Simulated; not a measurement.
# MnSe: the effect of Hubbard term

MnSe:

```
CELL_PARAMETERS angstrom
0.00000 2.91000 2.91000
2.91000 0.00000 2.91000
2.91000 2.91000 0.00000
ATOMIC_POSITIONS crystal
Se 0.75000 0.75000 0.75000
Mn 0.00000 0.00000 0.00000
```

Alike in all runs:

```yaml
Program: an electronic-structure code
Task: projected density of states
Functional: PBEsol
Potentials_or_basis: built-in PAW
Cutoff: "420 eV (not typed: the program's choice for these potentials)"
k_mesh: 8 × 8 × 8
Occupations: fermi-dirac, width 0.05 eV
Spin: collinear spin, ferromagnetic start
Starting_moments: "[0.0, 4.0] μB"
Hubbard_projectors: ortho-atomic (the default)
Double_counting: fll (the default)
```

```tsv
Hubbard term	gap on the mesh (eV)	pressure (GPa)
none	none	-0.3
Mn d U = 1 eV	none	1.4
Mn d U = 2 eV	0.46	2.3
Mn d U = 3 eV	0.62	3.0
Mn d U = 4 eV	0.71	3.7
Mn d U = 5 eV	0.78	4.4
Mn d U = 6 eV	?	?
Mn d U = 8 eV	0.93	6.2
```

Task: What does the run with Hubbard term Mn d U = 6 eV give?

Result: gap on the mesh 0.84 eV; pressure 5.0 GPa.

Worked out: A parabola through the other rows of the pressure, of slope 0.574 GPa per eV there, gives 5.2 GPa, against the run's 5.0.

Caveats: a cell with one magnetic atom can't hold antiferromagnetic order, which such compounds often take; the PAW data sets come from PBE, with cores solved anew for the run's functional, which leaves a small shift of forces and pressure; the density of states is complete only up to the lowest level of the last band computed; the magnetic or orbital state may not be the lowest (some runs); semilocal functionals often make such compounds metallic where correlation or magnetic order opens a gap, which also shifts bond lengths (some runs).

A k mesh can miss the band edges.

A gap of «none» marks a metal or a gap under the smearing width.

Timing: 8 timed runs behind this (inputs of 2 atoms) took 4.4 to 5 s of wall time each (median 4.7 s), on 2 threads of Intel Xeon 6975P-C (Granite Rapids). Launch command: `dft run input.yaml --threads 2 --pin off --max-ram 5632MiB --backend cpu --events-out ev --progress --plain --runs-dir out`. The hosts were shared with other jobs. The program was a development build.
